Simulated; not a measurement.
## LiPd: convergence with k mesh

Input of the first run (k mesh 3 × 3 × 2); the others differ in this setting and in those tied to it:

input.yaml

```yaml
crystal:
  lattice:
    - [2.7673, 0.0, 0.0]
    - [-1.38365, 2.3965520999, 0.0]
    - [0.0, 0.0, 4.1306]
  atoms:
    - { symbol: Pd, position: [0.3333333333, 0.6666666667, 0.5] }
    - { symbol: Li, position: [0.0, 0.0, 0.0] }
hamiltonian:
  xc: pbesol
  pseudopotentials: { kind: paw, level: accurate }
kpoints:
  mp_grid: { grid: [3, 3, 2] }
scf:
  occupations: { method: fermi_dirac, width: 0.05 }
output:
  forces: true
  stress: true
  eigenvalues: true
```

Potentials or basis: built-in PAW earlier set.

Command:

```sh
$ dft run input.yaml --threads 2 --pin off --max-ram 5632MiB --backend cpu --events-out ev --progress --plain --runs-dir out
```

Hardware: 2 threads of Intel(R) Xeon(R) Platinum 8488C (Sapphire Rapids) (shared host).

Task: The values tried are 3 × 3 × 2, 4 × 4 × 3, 5 × 5 × 3, 6 × 6 × 4, 8 × 8 × 5, 10 × 10 × 6, 12 × 12 × 7, 15 × 15 × 9, 18 × 18 × 11, loosest first. From which on does the pressure stay within 0.1 GPa of the tightest run that finished?

Result: From 8 × 8 × 5 on.

```tsv
k mesh	energy less the tightest run, at zero smearing (meV/atom)	pressure (GPa)	SCF cycles	CPU time (s)	peak memory (GiB)
3 × 3 × 2	385.81	4.14	12	1	0.36
4 × 4 × 3	-49.63	-1.42	9	1.1	0.33
5 × 5 × 3	96.95	-1.04	8	1.1	0.36
6 × 6 × 4	-28.29	-2.15	8	1.8	0.38
8 × 8 × 5	14.29	-1.64	9	2.6	0.37
10 × 10 × 6	10.81	-1.62	8	4.5	0.43
12 × 12 × 7	-1.02	-1.69	7	4.9	0.45
15 × 15 × 9	0.81	-1.62	8	8.4	0.51
18 × 18 × 11	0.00	-1.60	8	13	0.58
```

Against the tightest run, the energy stays within 1 meV/atom from 15 × 15 × 9 on. Meshes of other sizes hit other points, so gaps and Fermi surfaces needn't settle smoothly. The tightest run that finished is the yardstick and may itself not be fully converged.

Caveat, for the tightest run too: the PAW data sets come from PBE, with cores solved anew for the run's functional, which leaves a small shift of forces and pressure.
